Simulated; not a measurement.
**ScCuO2: the band gap up the ladder of functionals**

An exercise on one series of results from a longer session: the logs are not shown, and one member is left open.

Code: an electronic-structure code. PAW datasets, plane waves. No spin polarisation and no zero-point or thermal motion.

**The cell**

The cell was relaxed beforehand with r2SCAN.

Space group R-3m (No. 166), trigonal; a = 3.216 Å, c = 17.031 Å in the conventional setting, 12.71 Å³ an atom. Around Sc lie 6 O at 2.12 Å; around Cu lie 2 O at 1.82 Å; around O lie 1 Cu at 1.82 Å and 3 Sc at 2.12 Å.

As a file:

```
Sc Cu O
1.0
     1.60793    0.92834    5.67687
    -1.60793    0.92834    5.67687
     0.00000   -1.85668    5.67687
Sc Cu O
1 1 2
Direct
  0.50000 0.50000 0.50000
  0.00000 0.00000 0.00000
  0.10696 0.10696 0.10696
  0.89304 0.89304 0.89304
```

The first run:

Contents of input.yaml:

```yaml
crystal:
  lattice:
    - [1.6079303908, 0.928339044, 5.6768667801]
    - [-1.6079303908, 0.928339044, 5.6768667801]
    - [0.0, -1.8566780879, 5.6768667801]
  atoms:
    - { symbol: Sc, position: [0.5, 0.5, 0.5] }
    - { symbol: Cu, position: [0.0, 0.0, 0.0] }
    - { symbol: O, position: [0.106959832, 0.106959832, 0.106959832] }
    - { symbol: O, position: [0.893040168, 0.893040168, 0.893040168] }
kpoints:
  mp_grid: { grid: [10, 10, 10] }
  band_path:
    path:
      - [[0.0, 0.0, 0.0], [0.5, 0.5, 0.5], [0.8155052535789, 0.1844947464211, 0.5]]
      - [[0.5, -0.1844947464211, 0.1844947464211], [0.5, 1.475446299179e-17, -5.592452992962e-17], [0.0, 0.0, 0.0], [0.3422473732105, -0.3422473732105, -3.504296046197e-34]]
      - [[0.6577526267895, -2.064547738754e-17, 0.3422473732105], [0.5, -4.117006693782e-17, 0.5], [0.0, 0.0, 0.0]]
    npoints: 10
hamiltonian:
  xc: pbe
scf:
  occupations: { method: fermi_dirac, width: 0.02 }
  n_extra_bands: 5
output:
  forces: true
  stress: true
  eigenvalues: true
```

Started as:

```
$ dft run input.yaml --threads 2 --pin off --max-ram 2211MiB --backend cpu --events-out ev --progress --plain --runs-dir out
```

Steps of the session up to this table: Band structure with PBE; r2SCAN; HSE06 at the same geometry; PBE0 at the same geometry; LDA at the same geometry; DDH-PBE0; Hartree-Fock at the same geometry; r2SCANh.

One table of the session follows, with a row left open; its other results are not shown here.

```
       level  gap (eV)
         PBE      2.23
      r2SCAN      2.47
       HSE06      3.60
        PBE0      4.33
         LDA      2.20
    DDH-PBE0      3.61
Hartree-Fock     11.98
     r2SCANh         ?
```

Q: Estimate the row for r2SCANh from the others.

As computed: gap (eV): 3.28. In the column «gap (eV)» it lies between r2SCAN (2.47) and HSE06 (3.60).

Meshes: PBE 10×10×10, r2SCAN 10×10×10, HSE06 6×6×6, PBE0 6×6×6, LDA 10×10×10, DDH-PBE0 6×6×6, Hartree-Fock 6×6×6, r2SCANh 6×6×6

What this shows: LDA gives the least gap, 2.20 eV, and Hartree-Fock the largest, 11.98 eV. PBE reaches 62 % of the HSE06 value, and r2SCAN 69 %. PBE0 lies 0.73 eV above HSE06, which differs from it by screening the long-range exchange. The levels disagree on whether the gap is direct.

To keep in mind: Warnings in the runs' records: stress scf threshold loose, stress exchange threshold loose.

Timing: 8 timed runs behind this (inputs of 4 atoms) needed 3.9 s to 4.3 min of wall time each (median 2.5 min), on 2 threads (processor not recorded). Among them: PBE band structure, 3.9 s; LDA single point, 4.1 s; r2SCAN single point, 8.8 s; HSE06 single point, 2.4 min; PBE0 single point, 2.6 min; r2SCANh single point, 4.3 min. This isn't a like-for-like benchmark. The program was a development build.
